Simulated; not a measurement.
Runs of the program on CuPd (Skaergaardite). The structure is cubic, space group Pm-3m (No. 221). Conventional cell: a = 2.988 Å, b = 2.988 Å, c = 2.988 Å, α = 90.00°, β = 90.00°, γ = 90.00°. Around Pd (site symmetry m-3m) lie 8 Cu at 2.59 Å. Cu (site symmetry m-3m) has 8 Pd at 2.59 Å as nearest neighbours.

| potentials or basis | cutoff (eV) | basis error allowed | pressure (GPa) |
| --- | --- | --- | --- |
| all-electron PAW datasets made for the crystal | 300 | - | -4.6 |
| all-electron LAPW, non-relativistic | 296 | 0.001 eV/atom | 2.4 |
| all-electron LAPW, scalar-relativistic | 296 | 0.001 eV/atom | -4.6 |
| all-electron LAPW, inner shells corrected to Dirac's equation | 296 | 0.001 eV/atom | (a) |

Alike in all rows: task band structure; level PBEsol; no spin polarisation; cell as given; k mesh 9 × 9 × 9; smearing fermi-dirac 0.05 eV.

**Question.** Estimate the missing entries.

**Answer.** (a) -4.5.

Caveats: relativity is left out, which matters for the heavier elements (some runs).

The runs don't all hold the same shells in valence.

Time and hardware: 4 timed runs behind this (PBEsol band structure; inputs of 2 atoms) needed 4.6 to 5.2 s of wall time each, on one thread of AMD EPYC 9R45 (Zen 5). The hosts were shared, and the program was a development build.
